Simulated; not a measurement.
# ZrSe2 (P-3m1): a series of runs

One crystal, ZrSe2, is run at these levels: PBE, r2SCAN+rVV10, revPBE, BLYP; tasks: elastic constants, band structure.

Everything below comes from runs of the program. Logs are shortened: lines on timing, memory, paths and dates and some standing lists are left out, and cuts for length are marked.

**Measured values to compare with.**

From “Stress-Tuned Optical Transitions in Layered 1T-MX2 (M= Hf, Zr, Sn; X= S, Se) Crystals”, 2022, arxiv:2210.12074, for a bulk crystal of ZrSe2: band gap 1.2 eV (indirect).

The results are compared with them further down.

### Step 1. The structure

It takes space group P-3m1 (No. 164, trigonal). The conventional cell has a = 3.798 Å, b = 3.798 Å, c = 6.192 Å, α = 90.00°, β = 90.00°, γ = 120.00°. Zr (site symmetry -3m) has 6 Se at 2.68 Å as nearest neighbours. Around Se (site symmetry 3m) lie 3 Zr at 2.68 Å.

### Step 2. Elastic constants, PBE

input.yaml reads:

```yaml
crystal:
  lattice:
    - [3.798, 0.0, 0.0]
    - [-1.899, 3.2891644836, 0.0]
    - [0.0, 0.0, 6.192]
  atoms:
    - { symbol: Zr, position: [0.0, 0.0, 0.0] }
    - { symbol: Se, position: [0.6666666667, 0.3333333333, 0.75] }
    - { symbol: Se, position: [0.3333333333, 0.6666666667, 0.25] }
hamiltonian:
  xc: pbe
  pseudopotentials: { kind: paw }
kpoints:
  mp_grid: { grid: [6, 6, 4] }
scf:
  occupations: { method: fixed }
output:
  forces: true
  stress: true
elastic:
  mode: relaxed_ion
  stencil: two_point
```

Potentials or basis: built-in PAW.

Command:

```console
> dft run input.yaml --threads 2 --pin off --max-ram 5632MiB --backend cpu --events-out ev --progress --plain --runs-dir out
```

The program printed:

```text
Warning: RAYON_NUM_THREADS=2 ignored (pool sized by the plan → 2); use --threads N
Engine: dft, x86_64-unknown-linux-gnu
Pseudopotentials: kind: paw
Pseudopotential: Zr, paw, valence charge 12, recommended cutoff 420 eV (normal), Zr.paw
Pseudopotential: Se, paw, valence charge 16, recommended cutoff 420 eV (normal), Se.paw
Functional definition: PBE
  parameter kappa = 0.804
  parameter beta = 0.06672455060314922
  exchange = pbe_x(kappa = kappa, mu = beta*pi^2/3)
  correlation = pbe_c(beta = beta)
Crystal: 3 atoms, lattice volume = 77.352 Å³
Basis set: ecut = 420 eV, 1521 PW (Γ), exchange–correlation on 54×54×90 points (8 copies of the dense FFT grid, shifted against one another)
Bands: 27, of which v1, the nominal top of the filled ones, is band 22 counted from 1 (21 counted from 0)
Symmetry: 12 space group operations
Space group: P-3m1 (ITA 164), of the structure as read, at distance tolerance 4.3e-5 Å
k-points: 24 of 144
Non-local potential: Zr, projectors of the file, l = 0: 3, l = 1: 2, l = 2: 2, l = 3: 2
Non-local potential: Se, projectors of the file, l = 0: 2, l = 1: 2, l = 2: 3, l = 3: 1
PAW form: soft (Blöchl's): semilocal exchange-correlation on the pseudo side does not see the compensation charge
PAW one-centre angular grid: Zr, 590 points (default); XC on 64 Gauss nodes
PAW one-centre angular grid: Se, 590 points (default); XC on 64 Gauss nodes
Initial density: superposition of atomic densities (neutral atoms: chi_scale 0, normalization atom), corrected by the library's trained network
Initial wavefunctions: pseudopotential atomic-orbital guess
Functional: x = pbe(κ = 0.804, μ = 0.2195149727645171), c = pbe(β = 0.06672455060314922)
SCF iter   1: F=—  HF=-15126.023639 eV  |F-HF|=—  |Δ(HF+E_count)|=         —  Δρ=1.25e-3  dr2=1.25e-3  ethr=1.77e-3  ⟨swp⟩=4.0  Hψ=2334  notcnv=0  defer=42
preconditioner: auto → Resta (q_TF=auto, 2.483 Å⁻¹)  ε∞=5.6  [insulator: Δε(μ)=0.383 eV  Ē_g=7.894 eV  n_scr=22 (ndim 8)  ℏωp=16.9 eV  f_vac=0.068  ε∞_Penn≈5.6]
SCF iter   2: F=—  HF=-15126.023398 eV  |F-HF|=—  |Δ(HF+E_count)|=   2.41e-4  Δρ=6.54e-4  dr2=2.73e-4  ethr=2.83e-6  ⟨swp⟩=2.0  Hψ=1419  notcnv=0  defer=69
SCF iter   3: F=—  HF=-15126.023547 eV  |F-HF|=—  |Δ(HF+E_count)|=   1.49e-4  Δρ=2.24e-4  dr2=5.20e-5  ethr=6.20e-7  ⟨swp⟩=2.0  Hψ=1166  notcnv=0  defer=65
SCF iter   4: F=—  HF=-15126.023555 eV  |F-HF|=—  |Δ(HF+E_count)|=   7.82e-6  Δρ=8.65e-5  dr2=4.98e-6  ethr=1.18e-7  ⟨swp⟩=3.0  Hψ=1056  notcnv=0  defer=25
SCF iter   5: F=—  HF=-15126.023559 eV  |F-HF|=—  |Δ(HF+E_count)|=   3.93e-6  Δρ=1.82e-5  dr2=3.61e-7  ethr=1.13e-8  ⟨swp⟩=3.0  Hψ=1065  notcnv=0  defer=24
SCF iter   6: F=—  HF=-15126.023561 eV  |F-HF|=—  |Δ(HF+E_count)|=   2.66e-6  Δρ=4.99e-6  dr2=2.21e-8  ethr=8.22e-10  ⟨swp⟩=2.0  Hψ=1128  notcnv=0  defer=24
SCF iter   7: F=—  HF=-15126.023561 eV  |F-HF|=—  |Δ(HF+E_count)|=   2.42e-8  Δρ=1.55e-6  dr2=2.64e-9  ethr=5.03e-11  ⟨swp⟩=2.0  Hψ=1128  notcnv=0  defer=24
SCF iter   8: F=—  HF=-15126.023561 eV  |F-HF|=—  |Δ(HF+E_count)|=   1.22e-9  Δρ=6.69e-7  dr2=3.39e-10  ethr=6.00e-12  ⟨swp⟩=2.0  Hψ=1128  notcnv=0  defer=24
SCF iter   9: F=—  HF=-15126.023561 eV  |F-HF|=—  |Δ(HF+E_count)|=  6.13e-10  Δρ=1.51e-7  dr2=2.78e-11  ethr=7.70e-13 (applied; sched 1.00e-12)  ⟨swp⟩=2.0  Hψ=1129  notcnv=0  defer=24
SCF iter  10: F=—  HF=-15126.023561 eV  |F-HF|=—  |Δ(HF+E_count)|=  8.37e-11  Δρ=3.48e-8  dr2=1.62e-12  ethr=6.33e-14 (applied; sched 1.00e-12)  ⟨swp⟩=2.0  Hψ=865  notcnv=0  defer=24
SCF iter  11: F=—  HF=-15126.023561 eV  |F-HF|=—  |Δ(HF+E_count)|=  7.28e-12  Δρ=9.47e-9  dr2=1.05e-13  ethr=3.68e-15 (applied; sched 1.00e-12)  ⟨swp⟩=2.0  Hψ=928  notcnv=0  defer=24
SCF iter  12: F=-15126.023561 eV  HF=-15126.023561 eV  |F-HF|=0.00e0  |Δ(HF+E_count)|=  3.64e-12  Δρ=2.17e-9  dr2=4.57e-15  ethr=1.00e-12  ⟨swp⟩=9.0  Hψ=2546  notcnv=0
SCF 1 converged in 12 iterations: F = -15126.023561 eV  dr2 = 4.57e-15
relax step   1: F+E_penalty+E_count = -15126.02356120 eV  Δ(F+E_penalty+E_count) = +0.000e0 eV  max|allowed force component| = 2.723e-1 eV/Å  Δτ_max = 0.0000 Å  (12 SCF iters, accepted)
Initial density: handed on by an earlier stage of this run
Initial wavefunctions: pseudopotential atomic-orbital guess (no wavefunctions were taken with the density)
SCF iter   1: F=—  HF=-15277.520631 eV  |F-HF|=—  |Δ(HF+E_count)|=         —  Δρ=7.66e-1  dr2=4.97e2  ethr=3.10e-3  ⟨swp⟩=8.2  Hψ=3971  notcnv=0  defer=64
preconditioner: auto → Resta (q_TF=auto, 2.483 Å⁻¹)  ε∞=2.5  [insulator: Δε(μ)=0.615 eV  Ē_g=15.913 eV  n_scr=22 (ndim 8)  ℏωp=19.8 eV  f_vac=0.069  ε∞_Penn≈2.5]
SCF iter   2: F=—  HF=-15127.253403 eV  |F-HF|=—  |Δ(HF+E_count)|=    1.50e2  Δρ=2.67e-1  dr2=2.83e1  ethr=3.10e-3  ⟨swp⟩=6.1  Hψ=3158  notcnv=0  defer=65
SCF iter   3: F=—  HF=-15125.128612 eV  |F-HF|=—  |Δ(HF+E_count)|=    2.12e0  Δρ=1.10e-1  dr2=6.75e0  ethr=3.10e-3  ⟨swp⟩=4.8  Hψ=1798  notcnv=0  defer=63
SCF iter   4: F=—  HF=-15125.374559 eV  |F-HF|=—  |Δ(HF+E_count)|=   2.46e-1  Δρ=3.15e-2  dr2=7.55e-1  ethr=3.10e-3  ⟨swp⟩=4.3  Hψ=1560  notcnv=0  defer=64
SCF iter   5: F=—  HF=-15125.903028 eV  |F-HF|=—  |Δ(HF+E_count)|=   5.28e-1  Δρ=7.64e-3  dr2=3.43e-2  ethr=1.72e-3  ⟨swp⟩=3.5  Hψ=1304  notcnv=0  defer=58
SCF iter   6: F=—  HF=-15125.987405 eV  |F-HF|=—  |Δ(HF+E_count)|=   8.44e-2  Δρ=3.12e-3  dr2=7.28e-3  ethr=7.80e-5  ⟨swp⟩=3.1  Hψ=1283  notcnv=0  defer=71
SCF iter   7: F=—  HF=-15125.989513 eV  |F-HF|=—  |Δ(HF+E_count)|=   2.11e-3  Δρ=3.17e-4  dr2=8.64e-5  ethr=1.65e-5  ⟨swp⟩=3.2  Hψ=923  notcnv=0  defer=71
SCF iter   8: F=—  HF=-15125.989163 eV  |F-HF|=—  |Δ(HF+E_count)|=   3.50e-4  Δρ=1.84e-4  dr2=3.29e-5  ethr=1.96e-7  ⟨swp⟩=2.2  Hψ=1138  notcnv=0  defer=70
SCF iter   9: F=—  HF=-15125.989168 eV  |F-HF|=—  |Δ(HF+E_count)|=   4.60e-6  Δρ=2.53e-5  dr2=6.60e-7  ethr=7.48e-8  ⟨swp⟩=2.0  Hψ=794  notcnv=0  defer=68
[... 351 lines left out ...]
Free energy (F): -15126.030752 eV
Harris-Foulkes:  -15126.030752 eV  (|F-HF|=0.00e0)
Internal energy: -15126.030752 eV  (E = F + TS)
E sigma→0 (E₀):  -15126.030752 eV
Fermi energy:    8.743424 eV
--- Per-component energies (eV) ---
  E_band       = -896.993312
  E_kinetic    = 569.790005
  E_local      = -5847.435648  (includes V_loc(G=0)·N_el)
  E_nonlocal   = -1114.080777
  E_hartree    = 2761.773554
  E_xc         = -371.039521
  E_vxc        = -388.453391  (∫ρ·V_xc dr)
  E_paw        = -6775.284307  (= ΣΔE_a)
  E_vpaw       = 359.640555  (= ΣTr[D̂ρ^β])
  E_aug_tail   = -0.001164  (compensation charges beyond the density's cutoff)
  E_ewald      = -4349.752893
  E_smearing   = -0.000000  (= −TS)
  E_closure    = 0.000000  (closes the sum)
  Σ components = -15126.030752   (vs F -15126.030752, Δ=0.00e0)
--- Forces (eV/Å), atoms counted from 1 ---
  atom   1  Zr     0.00000000     0.00000000     0.00000000
  atom   2  Se     0.00000000    -0.00000000    -0.00000006
  atom   3  Se    -0.00000000     0.00000000     0.00000006
  max |Σ_I F_I| component: 2.10e-30 eV/Å
--- Stress (GPa, compression-positive) ---
        0.554555       0.000000       0.000000
        0.000000       0.554555      -0.000000
        0.000000      -0.000000       1.434556
  P = ⅓ Tr σ = 0.8479 GPa (8.479 kbar)
--- Band table (eV; the first three rows and the last of 24) ---
  k-point 0: bands = ["-40.7952", "-38.1645", "-38.1645", "-38.1642", "-38.1642", "-38.1603", "-38.1601", "-38.1557", "-38.1557", "-38.1556", "-38.1556", "-18.8365", "-18.7260", "-18.7260", "-4.4572", "-3.2244", "4.0397", "6.0887", "6.0887", "8.6921", "8.6921", "8.7434", "9.7777", "9.7777", "10.2166", "12.9210", "12.9210"]
  k-point 1: bands = ["-40.7952", "-38.1645", "-38.1645", "-38.1642", "-38.1642", "-38.1603", "-38.1602", "-38.1557", "-38.1557", "-38.1556", "-38.1556", "-18.8367", "-18.7260", "-18.7260", "-4.3415", "-3.3986", "4.4748", "6.1145", "6.1145", "7.7029", "8.5992", "8.5992", "9.7637", "9.7637", "10.5063", "13.1211", "13.1211"]
  k-point 2: bands = ["-40.7952", "-38.1645", "-38.1645", "-38.1642", "-38.1642", "-38.1603", "-38.1602", "-38.1557", "-38.1557", "-38.1555", "-38.1555", "-18.8369", "-18.7259", "-18.7259", "-4.1637", "-3.6324", "5.1933", "6.1415", "6.1415", "6.6153", "8.5094", "8.5094", "9.7492", "9.7492", "10.6081", "13.3331", "13.3331"]
  k-point 23: bands = ["-40.7842", "-38.1646", "-38.1644", "-38.1644", "-38.1616", "-38.1598", "-38.1598", "-38.1553", "-38.1553", "-38.1553", "-38.1552", "-18.8486", "-18.8486", "-18.7883", "-3.2726", "-3.2726", "5.0362", "5.0362", "5.4140", "6.3271", "6.7168", "6.7168", "10.5094", "10.8677", "10.8677", "13.5561", "13.5561"]
--- Elastic constants: 3 strain directions × 2 members + reference (group order 12) ---
  dense FFT box of the reference and of every strained cell: 27×27×45
  strains applied: 11, 33, 23; error gains: componentwise 1.00 (the most a stress slope's error grows in a printed constant), spectral 1.41 (1 for all six strains in a standard setting)
  reference relaxed by the batch: 5 steps; max|allowed force component| 2.72e-1 eV/Å at the deck's positions, 6.71e-8 at the last accepted step, 6.19e-8 by the solve of record
  largest displacement 2.7e-2 Å; the constants are those of the deck's cell at these positions:
  atoms:
    - { symbol: Zr, position: [2.6681453765089594e-35, -3.3546433128470834e-36, 0.0] }
    - { symbol: Se, position: [0.6666666666666665, 0.33333333333333326, 0.7457202163520025] }
    - { symbol: Se, position: [0.33333333333333326, 0.6666666666666665, 0.25427978364799764] }
  C = ∂σ_k/∂η_j (tension-positive GPa; Voigt order 11 22 33 23 13 12):
       107.507     22.401      7.371     -2.071      0.000      0.000
        22.401    107.507      7.371      2.071     -0.000      0.000
         8.245      8.245     31.548     -0.000      0.000      0.000
        -2.070      2.070      0.000      8.634      0.000      0.000
         0.000     -0.000     -0.000     -0.000      8.634     -2.070
         0.000     -0.000     -0.000      0.000     -2.071     42.553
  reference stress σ⁰ (GPa):     -0.555     -0.555     -1.435      0.000     -0.000     -0.000
  C* (energy form; C + prestress term) asymmetry max|C*_kj − C*_jk| = 5.139e-3 GPa — a small one proves nothing (zero by symmetry where the batch's group is 432, −43m or m−3m); a large one is finite-difference/SCF noise where every solve meets its electron count
  moduli (Voigt/Reuss/Hill, GPa): K = 35.84/24.58/30.21   G = 25.87/14.88/20.37   E = 49.90   ν = 0.225
  mechanically stable: yes (min eigenvalue of sym C = 8.51 GPa)
  strain η (Voigt 11):  stress-route row diagonal C_11 = 107.51 GPa, energy-path curvature d²(F+E_count+ΔE)/dδ²/Ω₀ = 107.65 GPa
         δ    σ_11 (GPa)             F (eV)   n_scf  n_hpsi   n_pw
    -2.000e-3      -0.7709      -15126.0301103       6   15790   1528   relax 4 steps, max|allowed force component| 1.37e-5 eV/Å
     2.000e-3      -0.3409      -15126.0311824       5   15418   1534   relax 3 steps, max|allowed force component| 8.25e-7 eV/Å
  strain η (Voigt 33):  stress-route row diagonal C_33 = 31.55 GPa, energy-path curvature d²(F+E_count+ΔE)/dδ²/Ω₀ = 31.50 GPa
         δ    σ_33 (GPa)             F (eV)   n_scf  n_hpsi   n_pw
    -2.000e-3      -1.4988      -15126.0293306       6    8329   1530   relax 3 steps, max|allowed force component| 4.84e-8 eV/Å
     2.000e-3      -1.3726      -15126.0321045       6    8363   1532   relax 3 steps, max|allowed force component| 1.33e-7 eV/Å
  strain η (Voigt 23):  stress-route row diagonal C_44 = 8.63 GPa, energy-path curvature d²(F+E_count+ΔE)/dδ²/Ω₀ = 9.20 GPa
         δ    σ_23 (GPa)             F (eV)   n_scf  n_hpsi   n_pw
    -2.000e-3      -0.0174      -15126.0307416       5   15408   1532   relax 4 steps, max|allowed force component| 8.79e-7 eV/Å
     2.000e-3       0.0172      -15126.0307419       6   16358   1532   relax 3 steps, max|allowed force component| 5.23e-7 eV/Å
```

It took 67 s on 2 threads of Intel Xeon at 2.70GHz, shared host; peak memory 0.47 GiB.

What came out:

```yaml
Free_energy: -15126.0308 eV
Pressure: 0.8 GPa
Band_gap_on_the_k_mesh: 0.30 eV, indirect (least direct gap 1.03 eV)
Voigt_bulk_modulus: 36 GPa
```

Stress tensor (GPa, compression positive):
```
0.55 0.00 0.00
0.00 0.55 0.00
0.00 0.00 1.43
```

Levels at points of the mesh, in eV from the valence-band top:
| k point | band 18 | band 19 | band 20 | band 21 | band 22 | band 23 | band 24 | band 25 | band 26 | band 27 |
| --- | --- | --- | --- | --- | --- | --- | --- | --- | --- | --- |
| (0.00, 0.00, 0.00) | -2.65 | -2.65 | -0.05 | -0.05 | 0.00 | 1.03 | 1.03 | 1.47 | 4.18 | 4.18 |
| (0.00, 0.00, -0.50) | -2.60 | -2.60 | -2.13 | -0.23 | -0.23 | 1.01 | 1.01 | 1.86 | 4.59 | 4.59 |
| (0.00, -0.50, 0.00) | -2.93 | -2.69 | -2.46 | -2.19 | -1.36 | 0.49 | 2.49 | 2.85 | 4.73 | 4.94 |
| (0.00, -0.50, -0.50) | -3.63 | -2.65 | -2.55 | -1.02 | -0.99 | 0.30 | 2.49 | 2.83 | 4.34 | 4.93 |

Elastic tensor in Voigt notation (GPa, in the Cartesian axes of the cell as first typed):
```
108  22   7  -2   0   0
 22 108   7   2   0   0
  8   8  32   0   0   0
 -2   2   0   9   0   0
  0   0   0   0   9  -2
  0   0   0   0  -2  43
```

Caveat: this functional lacks dispersion, which binds the layers, so the pressure and a relaxed spacing across them are unreliable.

### Step 3. Band structure, r2SCAN+rVV10

input.yaml reads:

```yaml
crystal:
  lattice:
    - [3.798, 0.0, 0.0]
    - [-1.899, 3.2891644836, 0.0]
    - [0.0, 0.0, 6.192]
  atoms:
    - { symbol: Zr, position: [0.0, 0.0, 0.0] }
    - { symbol: Se, position: [0.6666666667, 0.3333333333, 0.75] }
    - { symbol: Se, position: [0.3333333333, 0.6666666667, 0.25] }
hamiltonian:
  xc: r2scan
  pseudopotentials: { kind: paw }
  dispersion: rvv10
kpoints:
  mp_grid: { grid: [8, 8, 5] }
  band_path:
    path:
      - [[0.0, 0.0, 0.0], [0.5, 0.0, 0.0], [0.3333333333, 0.3333333333, 0.0], [0.0, 0.0, 0.0], [0.0, 0.0, 0.5], [0.5, 0.0, 0.5], [0.3333333333, 0.3333333333, 0.5], [0.0, 0.0, 0.5]]
      - [[0.5, 0.0, 0.5], [0.5, 0.0, 0.0]]
      - [[0.3333333333, 0.3333333333, 0.0], [0.3333333333, 0.3333333333, 0.5]]
    npoints: 14
scf:
  occupations: { method: gaussian, width: 0.1 }
  n_extra_bands: 7
output:
  forces: true
  stress: true
  eigenvalues: true
  fatbands: false
```

Potentials or basis: built-in PAW.

Command:

```console
> dft run input.yaml --threads 2 --pin off --max-ram 5632MiB --backend cpu --events-out ev --progress --plain --runs-dir out
```

It took 16 s on 2 threads of Intel Xeon at 2.70GHz, shared host; peak memory 0.7 GiB.

The run converged. Its results:

```
Free energy             : -15151.9319 eV
Pressure                : 0.5 GPa
Largest force           : 0.183 eV/Å
Band gap on the k mesh  : 0.70 eV, indirect (least direct gap 1.34 eV)
Band gap along the path : 0.66 eV, indirect (least direct gap 1.34 eV)
```

Forces on the atoms (eV/Å):
```
Zr   0.000  0.000  0.000
Se   0.000  0.000 -0.183
Se   0.000  0.000  0.183
```

Stress tensor (GPa, compression positive):
```
0.29 0.00 0.00
0.00 0.29 0.00
0.00 0.00 0.92
```

Levels at the corners of the path, in eV from the valence-band top:
```
point  band 18  band 19  band 20  band 21  band 22  band 23  band 24  band 25  band 26  band 27
    Γ    -2.85    -2.85    -0.08    -0.08    -0.01     1.34     1.34     1.93     4.63     4.63
    M    -3.02    -2.72    -2.61    -2.20    -1.43     0.85     2.85     3.23     5.21     5.37
    K    -3.64    -3.64    -2.37    -2.37    -1.81     2.02     2.93     2.93     4.39     4.39
    Γ    -2.85    -2.85    -0.08    -0.08    -0.01     1.34     1.34     1.93     4.63     4.63
    A    -2.80    -2.80    -2.10    -0.24    -0.24     1.31     1.31     2.35     5.03     5.03
    L    -3.70    -2.79    -2.59    -1.12    -1.02     0.66     2.84     3.21     4.79     5.46
    H    -3.81    -3.42    -2.43    -2.08    -2.08     2.10     2.55     2.55     5.16     5.16
    A    -2.80    -2.80    -2.10    -0.24    -0.24     1.31     1.31     2.35     5.03     5.03
    L    -3.70    -2.79    -2.59    -1.12    -1.02     0.66     2.84     3.21     4.79     5.46
    M    -3.02    -2.72    -2.61    -2.20    -1.43     0.85     2.85     3.23     5.21     5.37
    K    -3.64    -3.64    -2.37    -2.37    -1.81     2.02     2.93     2.93     4.39     4.39
    H    -3.81    -3.42    -2.43    -2.08    -2.08     2.10     2.55     2.55     5.16     5.16
```

Caveat: the PAW data sets come from PBE, with cores solved anew for the run's functional, which leaves a small shift of forces and pressure.

[end of part 1 of 2]
